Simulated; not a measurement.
# LaSe (rocksalt): from the first guess to the electronic structure, part 2 of 2

Aim: bring LaSe (rocksalt) to zero pressure, then compute its bands, density of states and charges.

unnamed code; DFT HSE06, scalar-relativistic, plane waves, PAW (the target; the first runs use scalar-relativistic PBE).

**9. Bands and density of states at the final cell**

File input.yaml:

```yaml
crystal:
  lattice:
    - [0.0, 3.0370719092, 3.0370719092]
    - [3.0370719092, 0.0, 3.0370719092]
    - [3.0370719092, 3.0370719092, 0.0]
  atoms:
    - { symbol: La, position: [0.5, 0.5, 0.5] }
    - { symbol: Se, position: [0.0, 0.0, 0.0] }
basis:
  ecutwfc: 420
  ecutrho_ratio: 4
kpoints:
  mp_grid: { grid: [6, 6, 6] }
  band_path:
    path:
      - [[0.0, 0.0, 0.0], [0.5, 0.0, 0.5], [0.625, 0.25, 0.625]]
      - [[0.375, 0.375, 0.75], [0.0, 0.0, 0.0], [0.5, 0.5, 0.5], [0.5, 0.25, 0.75], [0.5, 0.0, 0.5]]
    npoints: 4
hamiltonian:
  xc: hse06
scf:
  occupations: { method: gaussian, width: 0.05 }
  n_extra_bands: 8
output:
  forces: true
  stress: true
  eigenvalues: true
  populations: true
  hubbard: { sites: [{ species: La, l: f }] }
  dos: { projected: true, de: 0.02 }
  bader: false
  write_density: true
  write_potential: true
  elf: true
  volumetric_format: npy
```

Launch:

```console
$ dft run input.yaml --threads 4 --pin off --max-ram 8192MiB --backend cpu --events-out ev --progress --plain --runs-dir out
```

Output:

```text
Warning: output.stress: scf.convergence.dr2_threshold = 1e-7 eV (the SCF's general default) is looser than the 2e-10 eV advised for a printed stress (1e-10 eV for each atom of the cell: 2). What an SCF threshold leaves in a stress goes as its square root, and in the free energy as the threshold itself, and one threshold admits the most on a small cell: of the crystals measured, under no hybrid functional and no lock of the moments, on runs that ended without the residual-converged pass, on stresses that held no estimate of that error, the worst erred by over 100 MPa in a component at 1e-7 eV an atom and by under 5 at 1e-10. Set scf.convergence.dr2_threshold to 2e-10 eV or tighter. The threshold is an SCF's pass mark: one that does not reach it within its budget of iterations ends unconverged, or closes short of it on a stop that the run arms, and scf.convergence.dr2_threshold's page says what that costs each kind of run
Warning: output.stress: scf.exx.energy_threshold = 1e-6 eV is looser than the 2e-8 eV advised for a stress under a hybrid functional (1e-8 eV for each atom of the cell: 2). Every SCF of the exchange loop can meet its threshold on dr2 while the loop round them stops early: no threshold on dr2 bounds what that leaves in the stress. Set scf.exx.energy_threshold to 2e-8 eV or tighter. The threshold is the loop's pass mark: a loop that does not reach it within its budget of cycles ends unconverged, and scf.exx.energy_threshold's page has the law
Warning: RAYON_NUM_THREADS=4 ignored (pool sized by the plan → 4); use --threads N
La: projections on atomic orbitals take those of the free atom [Kr 4d10] 4f0 5s2 5p6 5d1 6s2, of charge +0.00 (hamiltonian.pseudopotentials.projection_atoms); the dataset's partial waves leave at most 1.9e-5 of an orbital's norm unspanned inside its sphere
scf.n_extra_bands = 8 over 14 filled bands (N_el = 27.0): the run solves 22 bands
Engine: dft, x86_64-unknown-linux-gnu
Pseudopotentials: kind: paw
Pseudopotential: La, paw, valence charge 11, recommended cutoff 420 eV (normal), La.paw
Pseudopotential: Se, paw, valence charge 16, recommended cutoff 420 eV (normal), Se.paw
Functional definition: HSE06
  parameter a = 0.25
  parameter omega = 0.11/bohr
  exchange = pbe_x - a*pbe_x_sr(omega) + a*exact_x_sr(omega)
  correlation = pbe_c
Crystal: 2 atoms, lattice volume = 56.027 Å³
Basis set: ecut = 420 eV, 1067 PW (Γ), exchange–correlation on 60×60×60 points (8 copies of the dense FFT grid, shifted against one another)
Bands: 22, of which v1, the nominal top of the filled ones, is band 14 counted from 1 (13 counted from 0)
Symmetry: 48 space group operations
Space group: Fm-3m (ITA 225), of the structure as read, at distance tolerance 3.8e-5 Å
k-points: 16 of 216
Non-local potential: La, projectors of the file, l = 0: 3, l = 1: 2, l = 2: 2, l = 3: 3
Non-local potential: Se, projectors of the file, l = 0: 2, l = 1: 2, l = 2: 3, l = 3: 1
PAW form: soft (Blöchl's): semilocal exchange-correlation on the pseudo side does not see the compensation charge
PAW frozen core: La, regenerated for the run's functional, and the local potential with it (the file was generated under x = pbe(κ = 0.804, μ = 0.2195149727645171), c = pbe(β = 0.06672455060314922))
PAW frozen core: Se, regenerated for the run's functional, and the local potential with it (the file was generated under x = pbe(κ = 0.804, μ = 0.2195149727645171), c = pbe(β = 0.06672455060314922))
PAW one-centre angular grid: La, 590 points (default); XC on 64 Gauss nodes
PAW one-centre angular grid: Se, 590 points (default); XC on 64 Gauss nodes
Initial density: superposition of atomic densities (neutral atoms: chi_scale 0, normalization atom), corrected by the library's trained network
Initial wavefunctions: pseudopotential atomic-orbital guess
Functional: x = pbe(κ = 0.804, μ = 0.2195149727645171), c = pbe(β = 0.06672455060314922), warm-up for x = pbe(κ = 0.804, μ = 0.2195149727645171) + 0.25 (exact − pbe) at short range (hse, ω = 0.20786987370883472 Å⁻¹), c = pbe(β = 0.06672455060314922); HSE06 as pw.x's `hse` composes it (authors' and Libxc's form: `xc: wpbeh`)
SCF iter   1: F=—  HF=-11723.177585 eV  |F-HF|=—  |Δ(HF+E_count)|=         —  Δρ=2.21e-3  dr2=2.86e-3  ethr=1.77e-3  ⟨swp⟩=5.0  Hψ=1419  notcnv=0
preconditioner: auto → Kerker (q_TF=auto, 2.416 Å⁻¹)  [metal: Δε(μ)=0.051 eV  Ē_g=11.976 eV  σ=0.050 eV  W_gap=0.45  n_scr=14 (ndim 8)  ℏωp=19.2 eV  f_vac=0.000  D(μ)=1.42/eV (n_scr^D=14)]
SCF iter   2: F=—  HF=-11723.177061 eV  |F-HF|=—  |Δ(HF+E_count)|=   5.23e-4  Δρ=9.99e-4  dr2=6.17e-4  ethr=1.06e-5  ⟨swp⟩=4.4  Hψ=926  notcnv=0
iter 3 solved again at ethr=1.12e-7 eV; its pass at ethr=2.29e-6 eV (dr2=3.02e-5 eV) is discarded
SCF iter   3: F=—  HF=-11723.176934 eV  |F-HF|=—  |Δ(HF+E_count)|=   1.28e-4  Δρ=2.12e-4  dr2=3.16e-5  ethr=1.12e-7  ⟨swp⟩=3.8  Hψ=1594  notcnv=0
SCF iter   4: F=—  HF=-11723.176936 eV  |F-HF|=—  |Δ(HF+E_count)|=   2.53e-6  Δρ=1.13e-4  dr2=9.63e-6  ethr=1.12e-7  ⟨swp⟩=3.1  Hψ=707  notcnv=0
SCF iter   5: F=—  HF=-11723.176939 eV  |F-HF|=—  |Δ(HF+E_count)|=   2.57e-6  Δρ=3.84e-5  dr2=1.48e-6  ethr=3.57e-8  ⟨swp⟩=3.6  Hψ=622  notcnv=0
SCF iter   6: F=—  HF=-11723.176939 eV  |F-HF|=—  |Δ(HF+E_count)|=   3.91e-7  Δρ=1.07e-5  dr2=8.78e-8  ethr=5.49e-9  ⟨swp⟩=4.3  Hψ=732  notcnv=0
SCF iter   7: F=—  HF=-11723.176939 eV  |F-HF|=—  |Δ(HF+E_count)|=   2.21e-8  Δρ=3.36e-6  dr2=3.76e-9  ethr=3.25e-10  ⟨swp⟩=4.3  Hψ=708  notcnv=0
SCF iter   8: F=-11723.176939 eV  HF=-11723.176939 eV  |F-HF|=1.87e-10  |Δ(HF+E_count)|=  3.17e-10  Δρ=9.94e-7  dr2=4.02e-10  ethr=1.39e-11  ⟨swp⟩=4.4  Hψ=871  notcnv=0
SCF 1 converged in 8 iterations: F = -11723.176939 eV  dr2 = 4.02e-10
Initial density: handed on by an earlier stage of this run
Initial wavefunctions: those handed on with the density
Functional: x = pbe(κ = 0.804, μ = 0.2195149727645171) + 0.25 (exact − pbe) at short range (hse, ω = 0.20786987370883472 Å⁻¹), c = pbe(β = 0.06672455060314922); HSE06 as pw.x's `hse` composes it (authors' and Libxc's form: `xc: wpbeh`)
Exchange kernel: α = 0.2500, screened, ω = 0.2079 Å⁻¹, Wigner–Seitz truncation, v(0) = 1046.8339 eV·Å³, q-mesh 6×6×6, nearest image of the exchange supercell L = 25.77 Å, pair-density grid 15×15×15, without the augmentation charges, whose exchange is taken in its separable form by FFT convolution over the k-point mesh (sized by the pseudopotential files, 24×24×24 at the most), smooth part of the exact exchange by density-matrix convolution
Frozen-core exchange: fock
iter 1 solved again at ethr=1.87e-4 eV; its pass at ethr=1.00e-1 eV (dr2=5.06e-2 eV) is discarded
SCF iter   1: F=—  HF=-11729.443044 eV  |F-HF|=—  |Δ(HF+E_count)|=         —  Δρ=8.05e-3  dr2=7.27e-2  ethr=1.87e-4  ⟨swp⟩=6.8  Hψ=2045  notcnv=0
preconditioner: auto → none  [insulator: Δε(μ)=0.165 eV  Ē_g=7.733 eV  σ=0.050 eV  W_gap=0.75  n_scr=14 (ndim 8)  ℏωp=13.1 eV  f_vac=0.000  D(μ)=0.68/eV (n_scr^D=0)]
SCF iter   2: F=—  HF=-11729.408152 eV  |F-HF|=—  |Δ(HF+E_count)|=   3.49e-2  Δρ=3.02e-3  dr2=4.81e-3  ethr=1.87e-4  ⟨swp⟩=5.1  Hψ=1171  notcnv=0
SCF iter   3: F=—  HF=-11729.416910 eV  |F-HF|=—  |Δ(HF+E_count)|=   8.76e-3  Δρ=1.40e-3  dr2=6.29e-4  ethr=1.55e-5  ⟨swp⟩=5.0  Hψ=1039  notcnv=0
SCF iter   4: F=—  HF=-11729.416704 eV  |F-HF|=—  |Δ(HF+E_count)|=   2.06e-4  Δρ=6.35e-4  dr2=1.14e-4  ethr=2.24e-6  ⟨swp⟩=3.5  Hψ=820  notcnv=0
SCF iter   5: F=—  HF=-11729.416712 eV  |F-HF|=—  |Δ(HF+E_count)|=   8.41e-6  Δρ=1.10e-4  dr2=4.88e-5  ethr=3.30e-7  ⟨swp⟩=3.6  Hψ=680  notcnv=0
SCF iter   6: F=—  HF=-11729.417085 eV  |F-HF|=—  |Δ(HF+E_count)|=   3.73e-4  Δρ=2.22e-4  dr2=5.31e-5  ethr=2.38e-8  ⟨swp⟩=5.4  Hψ=1332  notcnv=0
SCF iter   7: F=-11729.417065 eV  HF=-11729.417065 eV  |F-HF|=2.94e-7  |Δ(HF+E_count)|=   2.01e-5  Δρ=2.22e-5  dr2=1.37e-6  ethr=2.38e-8  ⟨swp⟩=5.0  Hψ=837  notcnv=0
SCF 2 stopped early in 7 iterations: F = -11729.417065 eV  dr2 = 1.37e-6
hybrid outer 1: dexx = +1.144e-2 eV, tail = 7.55e-5 eV
Exchange kernel: α = 0.2500, screened, ω = 0.2079 Å⁻¹, Wigner–Seitz truncation, v(0) = 1046.8339 eV·Å³, q-mesh 6×6×6, nearest image of the exchange supercell L = 25.77 Å, pair-density grid 15×15×15, without the augmentation charges, whose exchange is taken in its separable form by FFT convolution over the k-point mesh (sized by the pseudopotential files, 24×24×24 at the most), smooth part of the exact exchange by density-matrix convolution
Frozen-core exchange: fock
SCF iter   1: F=—  HF=-11729.416905 eV  |F-HF|=—  |Δ(HF+E_count)|=         —  Δρ=3.29e-5  dr2=3.58e-7  ethr=1.40e-6  ⟨swp⟩=6.6  Hψ=1032  notcnv=0
preconditioner: auto → none  [insulator: Δε(μ)=0.158 eV  Ē_g=7.258 eV  σ=0.050 eV  W_gap=0.75  n_scr=14 (ndim 8)  ℏωp=13.1 eV  f_vac=0.000  D(μ)=0.68/eV (n_scr^D=0)]
SCF iter   2: F=—  HF=-11729.416906 eV  |F-HF|=—  |Δ(HF+E_count)|=   5.68e-7  Δρ=2.33e-5  dr2=1.97e-7  ethr=1.10e-9  ⟨swp⟩=5.3  Hψ=1256  notcnv=0
SCF iter   3: F=—  HF=-11729.416906 eV  |F-HF|=—  |Δ(HF+E_count)|=   3.96e-8  Δρ=9.02e-6  dr2=1.82e-8  ethr=6.21e-10  ⟨swp⟩=3.2  Hψ=647  notcnv=0
SCF iter   4: F=-11729.416906 eV  HF=-11729.416906 eV  |F-HF|=1.68e-9  |Δ(HF+E_count)|=   4.09e-9  Δρ=1.76e-6  dr2=5.11e-9  ethr=5.74e-11  ⟨swp⟩=3.9  Hψ=784  notcnv=0
SCF 3 converged in 4 iterations: F = -11729.416906 eV  dr2 = 5.11e-9
  Residual-converged pass: ⟨swp⟩=3.6  Hψ=794  notcnv=0  max |occ|·‖R‖ = 2.4e-6 eV (tolerance 2.4e-6 eV)  dr2=5.71e-9  dr2_onsite=1.35e-10  max |Δocc| = 8.2e-12
hybrid outer 2: dexx = +4.643e-7 eV, tail = 2.32e-8 eV, Δε = 3.55e-3 eV (about 1.28e-4 eV left of the loop's levels)
NSCF: frozen V_eff on 26 k-points
hybrid SCF converged: 2 outer / 11 inner (+8 warm-up), last move |dexx| = 4.64e-7 eV, tail = 2.32e-8 eV
Stability not checked: this state was not tested for a lower state beside it, because the functional holds exact exchange (a hybrid, or Hartree-Fock), whose exchange loop this test does not read (fock_operator; see scf.lower_state_search)
Free energy (F): -11729.416906 eV
Frozen-core exchange: fock
Harris-Foulkes:  -11729.416906 eV  (|F-HF|=1.68e-9)
Internal energy: -11729.416061 eV  (E = F + TS)
E sigma→0 (E₀):  -11729.416484 eV
Entropy (-TS):   -0.000844 eV (-0.422 meV/atom)
Fermi energy:    12.468817 eV
--- Per-component energies (eV) ---
  E_band       = -444.295675
  E_kinetic    = 311.663306
  E_local      = -2815.400269  (includes V_loc(G=0)·N_el)
  E_nonlocal   = -503.105226
  E_hartree    = 1358.424091
  E_xc         = -197.875586
  E_vxc        = -199.051834  (∫ρ·V_xc dr)
  E_exx        = -90.265572  (= α·E_x^exact, valence–valence)
  E_paw        = -7288.119274  (= ΣΔE_a)
  E_vpaw       = 225.284526  (= ΣTr[D̂ρ^β])
  E_aug_tail   = -0.000580  (compensation charges beyond the density's cutoff)
  E_ewald      = -2503.495917
  E_core_change = -1.241042  (= ΣΔE_core)
  E_smearing   = -0.000844  (= −TS)
  E_closure    = 0.000007  (closes the sum)
  Σ components = -11729.416906   (vs F -11729.416906, Δ=1.82e-12)
--- Forces (eV/Å), atoms counted from 1 ---
  atom   1  La     0.00000000    -0.00000000    -0.00000000
  atom   2  Se     0.00000000    -0.00000000    -0.00000000
  max |Σ_I F_I| component: 6.97e-30 eV/Å
--- Stress (GPa, compression-positive) ---
        0.004401       0.000000      -0.000000
        0.000000       0.004401      -0.000000
       -0.000000      -0.000000       0.004401
  P = ⅓ Tr σ = 0.0044 GPa (0.044 kbar)
--- Band table (eV; the first three rows and the last of 16) ---
  k-point 0: bands = ["-40.5047", "-40.5047", "-40.4981", "-40.4981", "-40.4981", "-24.0788", "-6.5008", "-6.5008", "-6.5008", "-3.6334", "8.6536", "8.6536", "8.6536", "12.3775", "12.3775", "12.3775", "13.4094", "13.4094", "13.5741", "14.8119", "15.8574", "15.8574"]
  k-point 1: bands = ["-40.5047", "-40.5047", "-40.4981", "-40.4981", "-40.4981", "-24.0648", "-6.8405", "-6.5091", "-6.5091", "-3.2022", "7.6363", "8.0783", "8.0783", "12.4448", "12.8329", "12.8329", "14.3257", "14.3257", "14.7928", "15.2460", "15.8506", "15.8506"]
  k-point 2: bands = ["-40.5046", "-40.5046", "-40.4981", "-40.4981", "-40.4981", "-24.0366", "-7.3580", "-6.5254", "-6.5254", "-2.4807", "6.2208", "7.2661", "7.2661", "13.0524", "13.9728", "13.9728", "15.4210", "15.4210", "15.6700", "15.7531", "15.7531", "15.8725"]
  k-point 15: bands = ["-40.5047", "-40.5046", "-40.4981", "-40.4980", "-40.4980", "-24.0037", "-6.9850", "-6.8711", "-6.8119", "-3.0502", "7.2310", "7.6247", "7.8720", "11.7028", "14.2579", "15.2120", "15.4421", "15.5148", "15.5278", "15.7655", "16.0999", "16.1340"]
--- Löwdin populations: 2 sites ---
  site symbol       q [e]
     0     La     10.7181
     1     Se     16.2247
  spilling = 0.002118 (of n_electrons = 27.000000)
--- Occupation matrices: 1 shell (Löwdin-built; ε = 2.00e-2, provisional) ---
  La0 f_4F: site group Oh (m-3m)
  La0 f_4F -      Tr n = 0.0772  λ = 0.007 0.007 0.007 0.007 0.016 0.016 0.016  [7× z3 0.14 (T1u 0.43) T1u(0.43)]
  Tr n, λ and their labels are of the run-group-symmetrised matrices; stabiliser: 96 of 96 elements of G0×{1,Θ} (closed), max defect 7.3e-17 at τ = 4.2e-3
```

Run time: 1.7 min. Hardware: 4 threads of Intel Xeon Platinum 8488C (Sapphire Rapids), shared host; peak memory 2 GiB.

This gives: volume 28.013 Å³/atom, pressure 0.00 GPa, no gap.

From the band file, the three levels under and over the Fermi level at the path's corners (eV, zero at the Fermi level):

```
point             filled           empty
    Γ  -0.09 -0.09 -0.09  0.94 0.94 1.10
    X  -4.09 -4.09 -2.29  2.23 2.88 2.96
    U  -4.86 -4.82 -0.70  2.25 2.54 2.89
    K  -4.86 -4.82 -0.70  2.25 2.54 2.89
    L  -6.83 -5.52 -5.52  1.57 2.65 2.65
    W  -5.56 -4.78 -4.78  0.52 0.52 2.84
```

Bands that cross the Fermi level on the path (counted from 0), with the number of crossings: 13: 4, 14: 3, 15: 3.

Counts of states by energy window, in eV from the Fermi level:

```
from  to  total  La 4f  La 5d  Se 4p
  -7  -6   0.65   0.00   0.13   0.41
  -6  -5   2.48   0.02   0.52   1.73
  -5  -4   2.86   0.06   0.49   2.18
  -4  -3   0.01   0.00   0.00   0.01
  -3  -2   0.00   0.00   0.00   0.00
  -2  -1   0.25   0.01   0.22   0.01
  -1   0   0.79   0.06   0.62   0.06
   0   1   1.16   0.16   0.81   0.07
   1   2   1.85   0.43   1.15   0.06
   2   3   5.09   2.88   1.59   0.14
```

The projection uses the shells of the potentials' files: it has no valence p orbitals on La, so such weight is missing from the shares.

Axes a, b and c in the maps are those of this run's conventional cell (a, b, c = 6.074, 6.074, 6.074 Å).

Density in a lattice plane of the grid's cell (edges 6.07 and 6.07 Å, at 0.000 of the third edge), which holds La and Se.

Values in e/Å³, 12 rows by 12 columns:
```
 6.84  1.77  0.42  0.17  0.50  1.49  1.60  1.50  0.50  0.17  0.42  1.76
 0.57  0.42  0.19  0.09  0.16  0.50  0.77  0.50  0.16  0.09  0.19  0.42
 0.22  0.17  0.09  0.07  0.09  0.17  0.22  0.17  0.09  0.07  0.09  0.17
 0.77  0.50  0.16  0.09  0.19  0.42  0.57  0.42  0.19  0.09  0.16  0.50
 1.60  1.49  0.50  0.17  0.42  1.77  6.84  1.76  0.42  0.17  0.50  1.50
 1.30  1.60  0.77  0.22  0.57  6.84 45.38  6.84  0.57  0.22  0.77  1.60
 1.60  1.50  0.50  0.17  0.42  1.76  6.84  1.77  0.42  0.17  0.50  1.49
 0.77  0.50  0.16  0.09  0.19  0.42  0.57  0.42  0.19  0.09  0.16  0.50
 0.22  0.17  0.09  0.07  0.09  0.17  0.22  0.17  0.09  0.07  0.09  0.17
 0.57  0.42  0.19  0.09  0.16  0.50  0.77  0.50  0.16  0.09  0.19  0.42
 6.84  1.76  0.42  0.17  0.50  1.50  1.60  1.49  0.50  0.17  0.42  1.77
45.38  6.84  0.57  0.22  0.77  1.60  1.30  1.60  0.77  0.22  0.57  6.84
```
Columns run along the first of these edges and rows up along the second, over one cell in 12 and 12 even steps from the bottom left corner. Atoms in the plane (fractional): La at (0.00, 0.50), La at (0.50, 0.00), Se at (0.00, 0.00), Se at (0.50, 0.50).

ELF in the same plane.

Ten even steps from ' ' (0.02) to '@' (0.84):
```
--==##@@%%**..::##@@%%==..==%%@@##::..**%%@@##==
%%%%@@@@%%++....++@@@@@@%%@@@@@@++....++%%@@@@%%
@@@@@@%%##==..  ::**%%@@@@@@%%**::  ..==##%%@@@@
####****==::..    ..::--==--::..    ..::==****##
............  ......................  ..........
==--::..    ..::==****######****==::..    ..::--
@@@@%%**::  ..==##%%@@@@@@@@@@%%##==..  ::**%%@@
%%@@@@@@++....++%%@@@@%%%%%%@@@@%%++....++@@@@@@
..==%%@@##::..**%%@@##==--==##@@%%**..::##@@%%==
  ..**@@%%--..**@@@@**::  ::**@@@@**..--%%@@**..
..==%%@@##::..**%%@@##==--==##@@%%**..::##@@%%==
%%@@@@@@++....++%%@@@@%%%%%%@@@@%%++....++@@@@@@
@@@@%%**::  ..==##%%@@@@@@@@@@%%##==..  ::**%%@@
==--::..    ..::==****######****==::..    ..::--
............  ......................  ..........
####****==::..    ..::--==--::..    ..::==****##
@@@@@@%%##==..  ::**%%@@@@@@%%**::  ..==##%%@@@@
%%%%@@@@%%++....++@@@@@@%%@@@@@@++....++%%@@@@%%
--==##@@%%**..::##@@%%==..==%%@@##::..**%%@@##==
  ::**@@@@**..--%%@@**..  ..**@@%%--..**@@@@**::
```
Columns run along the first of these edges and rows up along the second, over one cell in 24 and 20 even steps from the bottom left corner. Atoms in the plane (fractional): La at (0.00, 0.50), La at (0.50, 0.00), Se at (0.00, 0.00), Se at (0.50, 0.50).

Both are smooth fields of the valence electrons: close to the nuclei they are not physical.

Outside the cores ELF peaks at 0.79 in the shell around Se, 0.9 Å from Se.

**10. Results**

The summary covers parts 1 to 2.

| quantity | value |
| --- | --- |
| space group | Fm-3m (No. 225) |
| conventional cell | a = 6.074 Å, b = 6.074 Å, c = 6.074 Å, α = 90.00°, β = 90.00°, γ = 90.00° |
| volume | 28.013 Å³/atom |
| pressure | 0.00 GPa |
| gap | none (metal) |
| states at the Fermi level | about 1 per eV per cell |
| highest ELF outside the cores | 0.79, about 0.9 Å from Se |

In words: The last run holds the volume at 28.01 Å³/atom, where the pressure is zero within 0.01 GPa. HSE06 puts the volume about 1 % below the PBE estimate. Bands cross the Fermi level, so it is a metal at this level; the largest share of the states at the Fermi level is La 5d (78 % of the projected weight). Against the measured lattice constant a of LaSe, 6.067 Å (powder; “Elastic constants and high-pressure structural transitions in lanthanum monochalcogenides from experiment and theory”, 2007, arxiv:cond-mat/0701778), the calculated 6.074 Å is off by +0.1 %. The calculation is for 0 K without zero-point motion. Spin polarisation wasn't allowed in this run. The program warned that the SCF threshold is loose for the stress of this hybrid run. For a metal under a hybrid functional this mesh is coarse.
